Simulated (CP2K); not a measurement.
Runs of CP2K 2026.2 on GaP. It takes space group P6_3mc (No. 186, hexagonal). Conventional cell: a = 3.842 Å, b = 3.842 Å, c = 6.333 Å, α = 90.00°, β = 90.00°, γ = 120.00°. Ga (site symmetry 3m) has 4 P at 2.36 to 2.37 Å as nearest neighbours. P (site symmetry 3m) has 4 Ga at 2.36 to 2.37 Å as nearest neighbours. Measurements of this composition are mostly on another form, of space group No. 216.

```csv
task,level,points a segment of the path (NPOINTS),bands added on the path,gap on the mesh (eV),pressure (GPa),largest force (eV/Å)
band structure,LDA,6,4,1.15,-1.1,-
band structure,M06-L,6,4,1.73,(b),-
single point,OLYP,-,-,1.56,3.0,0.01
band structure,PBEsol,6,4,1.24,(a),0.01
single point,HLE16,-,-,1.92,(c),-
```

Alike in all rows: potentials or basis POTENTIAL_UZH Ga GTH-PBE-q13, P GTH-PBE-q5; TZVP-MOLOPT-PBE-GTH basis; no spin polarisation; cell as given; k mesh 8 × 8 × 4; smearing fermi-dirac 0.05 eV.

**Question.** Estimate the missing entries.

**Answer.** (a) 0.3; (b) 2.8; (c) -9.2.

Caveats: the potentials were made for another functional, which shifts forces and pressure; the basis of atomic orbitals isn't converged, which shifts pressures, moduli and gaps; the forces don't sum to zero, a sign of grid noise (some runs); the potentials were made for a functional far from this one (some runs).

A k mesh can miss the band edges, and the runs leave out spin-orbit coupling on Ga.

Runs at the PBE level aren't shown here.

Wall time of the runs with 4 atoms in the input: LDA band structure, 72 s; PBEsol band structure, 74 s; OLYP single point, 1.7 min; HLE16 single point, 1.7 min; M06-L band structure, 3.4 min. They ran on one thread of Arm Neoverse V2. Launch command of the longest: `OMP_NUM_THREADS=1 cp2k.psmp -i gap_bands.inp -o gap_bands.out`. The times give a sense of scale, and aren't a controlled comparison. The hosts were shared, so the times are rough.
